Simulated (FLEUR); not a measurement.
NbPd2: equation of state with r2SCAN

NbPd2:

```
Pd Nb
1.0
    -1.41761    1.97229    4.22047
     1.41761   -1.97229    4.22047
     1.41761    1.97229   -4.22047
Pd Nb
2 1
Direct
  0.33342 0.33342 0.00000
  0.66658 0.66658 0.00000
  0.00000 0.00000 0.00000
```

The cell comes from a database or a generator and needn't be the stable form of this composition.

- Program: FLEUR MaX-R8.1 (later development tree)
- Task: equation of state
- Functional: r2SCAN
- Potentials or basis: all-electron
- Basis: FLAPW
- Kmax: 4.12 1/bohr
- k mesh: 11 × 11 × 11
- Occupations: fermi-dirac, width 0.05 eV
- Spin: no spin polarisation
- Gmax: 12.8 1/bohr
- Muffin-tin radii: Pd 2.38, Nb 2.38 bohr
- lmax: Pd 10, Nb 10
- lnonsphr: Pd 10, Nb 10
- Local orbitals a species: Pd 5, Nb 5

```
Equilibrium volume                        : 15.59 Å³/atom
Bulk modulus at fixed shape and positions : 211 GPa
```

Energy against volume, from the lowest point:
```
volume (Å³/atom)  energy (meV/atom)
          14.790              28.79
          15.104               9.52
          15.734               0.00
          16.363              22.35
          16.678              43.30
```

Caveat: the meta-GGA is that of a development version, with a GGA for the radial functions and cores and without core tails; the cell was scaled at fixed shape and fractional positions, which overstates the stiffness of a crystal with free parameters, most of all of layers and chains.
